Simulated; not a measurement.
Runs of the program on PbS. It takes space group Cmcm (No. 63, orthorhombic). Conventional cell: a = 4.160 Å, b = 11.983 Å, c = 4.279 Å, α = 90.00°, β = 90.00°, γ = 90.00°. Around Pb (site symmetry m2m) lie 5 S at 2.69 to 2.99 Å. Around S (site symmetry m2m) lie 5 Pb at 2.69 to 2.99 Å. Measurements of this composition are mostly on another form, of space group No. 225.

```csv
task,level,potentials or basis,cell,k mesh,cutoff (eV),smearing,points for each segment of the path,atoms under strain,gap on the mesh (eV),pressure (GPa),relaxed volume (Å³/atom),largest force (eV/Å)
band structure,exchange-only PBE,built-in PAW,as given,7 × 7 × 6,420,fermi-dirac 0.05 eV,14,-,1.32,10.3,-,(b)
elastic constants,r2SCAN,built-in PAW,as given,6 × 6 × 5,500,fixed,-,clamped,1.41,0.0,-,0.03
relaxation of cell and atoms,RPBE,built-in PAW,relaxed,7 × 7 × 6,420,fermi-dirac 0.05 eV,-,-,(a),0.0,37.88,-
relaxation of cell and atoms,BLYP+D3(BJ),built-in PAW,relaxed,7 × 7 × 6,420,fermi-dirac 0.05 eV,-,-,1.27,0.0,(c),-
```

Alike in all rows: no spin polarisation.

Task: Fill in the values left out.

Result: (a) 1.73; (b) 0.50; (c) 25.94.

Caveats: spin-orbit coupling is left out, which as a rule narrows the gap of such compounds by several tenths of an eV; the PAW data sets come from PBE, with cores solved anew for the run's functional, which leaves a small shift of forces and pressure; odd divisions of the mesh miss points on the zone boundary, where band edges often lie, so the gap on the mesh can be too wide (some runs); the plane-wave basis is chosen anew once the cell has moved, so the energies of steps on either side of that aren't comparable (some runs); the k mesh misses the band edges, so the gap on the mesh is wider than the one along the path (some runs); the volume moved by over 15 % (some runs).

A k mesh can miss the band edges, and the runs leave out spin-orbit coupling on Pb.

Runs at the PBE level aren't shown here.

Cost: 4 timed runs behind this (inputs of 4 atoms) needed 11 to 96 s of wall time each, on 2 threads of Arm Neoverse V2. For example: BLYP+D3(BJ) cell relaxation, 30 s; RPBE cell relaxation, 73 s; r2SCAN elastic-constant run, 96 s. Launch command: `dft run input.yaml --threads 2 --pin off --max-ram 5120MiB --backend cpu --events-out ev --progress --plain --runs-dir out`. Each time covers all that its run computed. The hosts were shared, and the program was a development build.
